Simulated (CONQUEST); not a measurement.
**LaP2Ru2 in CONQUEST: convergence with k mesh**

Input of the first run (k mesh 1 × 1 × 1); the others differ in this setting and in those tied to it:

The input Conquest_input:

```
IO.Title LaP2Ru2
IO.Coordinates coords.dat
IO.FractionalAtomicCoords T
IO.Iprint 2
IO.Iprint_init 1
General.NumberOfSpecies 3
General.PseudopotentialType hamann
AtomMove.TypeOfRun static
AtomMove.FullStress T
Grid.GridCutoff 120
DM.SolutionMethod diagon
Diag.MPMesh T
Diag.GammaCentred T
Diag.MPMeshX 1
Diag.MPMeshY 1
Diag.MPMeshZ 1
Diag.kT 0.00183747
minE.SCTolerance 1e-6
SC.MaxIters 100
IO.AtomChargeOutput T
%block ChemicalSpeciesLabel
1 138.910 La
2 101.070 Ru
3 30.970 P
%endblock
```

The input coords.dat:

```
    7.6069598465     0.0000000000     0.0000000000
    0.0000000000     7.6069598465     0.0000000000
    0.0000000000     0.0000000000    20.6948608356
10
  0.4986320000   0.5009010000   0.5004000000 1 T T T
  0.9986320000   0.0009010000   0.0004000000 1 T T T
  0.4987180000   0.0016940000   0.2488520000 2 T T T
  0.9987180000   0.5016940000   0.7488520000 2 T T T
  0.4970110000   0.0004010000   0.7508260000 2 T T T
  0.9970110000   0.5004010000   0.2508260000 2 T T T
  0.4977630000   0.5023340000   0.8563980000 3 T T T
  0.9977630000   0.0023340000   0.3563980000 3 T T T
  0.0002985000   0.9951445000   0.6452475000 3 T T T
  0.5002985000   0.4951445000   0.1452475000 3 T T T
```

Potentials or basis: PseudoDojo NC PBE, SZP, grid cutoff 120 Ha.

The run is started by

```sh
$ OMP_NUM_THREADS=1 Conquest
```

The cell isn't the ideal one: atoms moved at random.

The cell is a database's computed one.

Hardware: 1 thread of AMD EPYC 9R45 96-Core Processor (Zen 5), on a shared host.

Problem. The values tried are 1 × 1 × 1, 2 × 2 × 1, 3 × 3 × 1, 4 × 4 × 2, 5 × 5 × 2, 6 × 6 × 2, 7 × 7 × 3, 8 × 8 × 3, 10 × 10 × 4, loosest first. From which on does the pressure stay within 0.1 GPa of the tightest run that finished?

Solution. From 7 × 7 × 3 on.

```csv
k mesh,"energy less the tightest run, at zero smearing (meV/atom)",pressure (GPa),largest force (eV/Å),gap on the mesh (eV),SCF cycles,CPU time (s),peak memory (GiB)
1 × 1 × 1,1025.76,15.11,3.901,0.448,13,49,1.6
2 × 2 × 1,-65.44,8.28,0.598,0.000,11,48,1.6
3 × 3 × 1,33.24,8.52,1.068,0.000,14,52,1.6
4 × 4 × 2,2.51,8.10,1.113,0.000,10,58,1.6
5 × 5 × 2,-1.82,8.40,1.051,0.000,10,64,1.6
6 × 6 × 2,1.92,8.38,1.038,0.000,10,76,1.6
7 × 7 × 3,0.62,8.20,1.069,0.000,10,83,1.6
8 × 8 × 3,2.49,8.32,1.060,0.000,10,110,1.6
10 × 10 × 4,0.00,8.23,1.083,0.000,10,190,1.6
```

Against the tightest run, the gap on the mesh stays within 0.01 eV from 2 × 2 × 1 on. Not settled before the last step: the energy (to 1 meV/atom), the largest force (to 0.005 eV/Å). Meshes of other sizes hit other points, so gaps and Fermi surfaces needn't settle smoothly. The tightest run that finished is the yardstick and may itself not be fully converged.

Caveat, for the tightest run too: the atomic basis is small; the basis of atomic orbitals isn't converged, which shifts pressures, moduli and gaps. The run has no spin-orbit coupling, so splittings on La are missing.
